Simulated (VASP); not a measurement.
# LiTaO3: electric field gradients with HSE06

The system is LiTaO3.

```
Li Ta O
1.0
     2.57700    1.48783    4.59433
    -2.57700    1.48783    4.59433
     0.00000   -2.97566    4.59433
Li Ta O
2 2 6
Direct
  0.28253 0.28253 0.28253
  0.78253 0.78253 0.78253
  0.99931 0.99931 0.99931
  0.49931 0.49931 0.49931
  0.11856 0.36466 0.72604
  0.72604 0.11856 0.36466
  0.36466 0.72604 0.11856
  0.22604 0.86466 0.61856
  0.86466 0.61856 0.22604
  0.61856 0.22604 0.86466
```

| Item | Value |
| --- | --- |
| Program | VASP 6.6.1 |
| Task | electric field gradients |
| Functional | HSE06 |
| Potentials or basis | VASP PAW PBE potentials, release 64 (Li_sv, Ta_pv, O) |
| Cutoff | 520 eV |
| k mesh | 4 × 4 × 4 |
| Occupations | fermi-dirac, width 0.02 eV |
| Spin | no spin polarisation |
| Grid for exact exchange (PRECFOCK) | Fast |
| Screening parameter | 0.2 1/A |
| Further INCAR settings | ALGO = Normal; EDIFF = 1e-07 |

```json
{
  "Largest force": "0.148 eV/Å",
  "Band gap on the k mesh": "5.26 eV, direct"
}
```

Forces on the atoms (eV/Å):
```
Li   0.000  0.000 -0.009
Li   0.000  0.000 -0.009
Ta   0.000  0.000  0.148
Ta   0.000  0.000  0.148
O    0.096 -0.102 -0.046
O    0.041  0.134 -0.046
O   -0.137 -0.032 -0.046
O    0.137 -0.032 -0.046
O   -0.096 -0.102 -0.046
O   -0.041  0.134 -0.046
```

Levels at points of the mesh, in eV from the valence-band top:
```tsv
k point	band 30	band 31	band 32	band 33	band 34	band 35
(0.00, 0.00, 0.00)	-0.28	0.00	0.00	5.26	5.26	5.58
(0.50, 0.00, 0.00)	-0.35	-0.25	-0.25	6.20	6.20	6.89
(0.50, 0.50, 0.00)	-0.52	-0.42	-0.26	5.30	6.04	6.67
(0.50, 0.50, 0.50)	-0.30	-0.30	-0.30	6.80	6.80	7.11
```

Electric field gradients, principal values (V/Å²):
```tsv
atom	Vxx	Vyy	Vzz
1 Li	-0.285	-0.285	0.570
2 Li	-0.285	-0.285	0.570
3 Ta	-13.131	-13.131	26.262
4 Ta	-13.131	-13.131	26.262
5 O	-3.633	-18.077	21.709
6 O	-3.633	-18.077	21.709
7 O	-3.633	-18.077	21.709
8 O	-3.633	-18.077	21.709
9 O	-3.633	-18.077	21.709
10 O	-3.633	-18.077	21.709
```

It took 3 h on 1 thread of Intel(R) Xeon(R) Platinum 8259CL CPU @ 2.50GHz (Skylake/Cascade Lake), on a shared host, peak memory 0.42 GiB.

Caveat: the PAW data sets were made with another functional, which shifts forces and pressure a little; spin-orbit coupling is left out, which moves the levels of the heavy elements. A k mesh can miss the band edges.
